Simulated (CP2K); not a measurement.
Runs of CP2K 2026.2 on GeSe. It takes space group Pnma (No. 62, orthorhombic). Conventional cell: a = 10.790 Å, b = 3.820 Å, c = 4.380 Å, α = 90.00°, β = 90.00°, γ = 90.00°. Se (site symmetry m) has 3 Ge at 2.54 to 2.58 Å as nearest neighbours. Ge (site symmetry m) is surrounded by 3 Se at 2.54 to 2.58 Å. 

```csv
level,gap on the mesh (eV),pressure (GPa),largest force (eV/Å)
RPBE,0.77,5.1,0.25
PBE,(b),4.2,0.29
LDA,0.62,2.2,0.39
PBEsol,0.64,2.4,0.35
HLE16,1.11,-6.1,(a)
SCAN,0.92,4.2,0.23
BLYP,0.87,8.5,0.28
```

Alike in all rows: task atomic charges; potentials or basis POTENTIAL_UZH Se GTH-PBE-q6, Ge GTH-PBE-q4; DZVP-MOLOPT-PBE-GTH basis; no spin polarisation; cell as given; k mesh 2 × 5 × 5; smearing fermi-dirac 0.05 eV.

Problem. Estimate the missing entries.

Solution. (a) 1.11; (b) 0.72.

Caveats: an odd mesh through Γ misses points on the zone boundary, where band edges often lie; the basis of atomic orbitals isn't converged, which shifts pressures, moduli and gaps; the potentials were made for another functional, which shifts forces and pressure (some runs); the potentials were made for a functional far from this one (some runs).

A k mesh can miss the band edges, and the runs leave out spin-orbit coupling on Ge, Se.

Timing: 7 timed runs behind this (inputs of 8 atoms) took 20 to 67 s of wall time each (median 23 s), on one thread of Arm Neoverse V2. Launch command: `OMP_NUM_THREADS=1 cp2k.psmp -i gese_charges.inp -o gese_charges.out`. The hosts were shared with other jobs, which can slow a run.
